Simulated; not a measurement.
**Property card for GeS**

Theory: DFT PBE+D3(BJ), scalar-relativistic, plane waves, PAW.

Plane waves to 420 eV, a k mesh through Γ of 10×10×10 on the computed 4-atom cell and Gaussian smearing (0.02 eV); no spin polarisation.

The structure is relaxed at this level of theory with its symmetry kept. This form isn't the usual stable structure of the compound.

```
CELL_PARAMETERS angstrom
1.91590 -5.30763 0.00000
1.91590 5.30763 0.00000
0.00000 0.00000 3.81993
ATOMIC_POSITIONS crystal
Ge 0.86912 0.13088 0.25000
Ge 0.13088 0.86912 0.75000
S 0.64450 0.35550 0.25000
S 0.35550 0.64450 0.75000
```

```
Space group                                                : Cmcm (No. 63)
Volume per atom                                            : 19.42 Å³
Kohn–Sham band gap                                         : 0.24 eV
Löwdin character of the top 1 eV of the valence band       : S 3p 61 %, Ge 4s 21 %, Ge 4p 15 %
Löwdin character of the lowest 1 eV of the conduction band : Ge 4p 71 %, S 3p 9 %, S 3s 9 %, unprojected 4 %
Bader charges (e)                                          : Ge (2 in the cell) 0.86, S (2 in the cell) -0.86
```

Cost: a run of the PBE+D3(BJ) single point behind this (4 atoms in its input) took 94 s of wall time on one thread of Arm Neoverse V2, with a peak memory of 0.86 GiB. The command was `dft run input.yaml --threads 1 --pin off --max-ram 2560MiB --backend cpu --events-out ev --progress --plain --runs-dir out`. The host was shared with other jobs. The program was a development build.
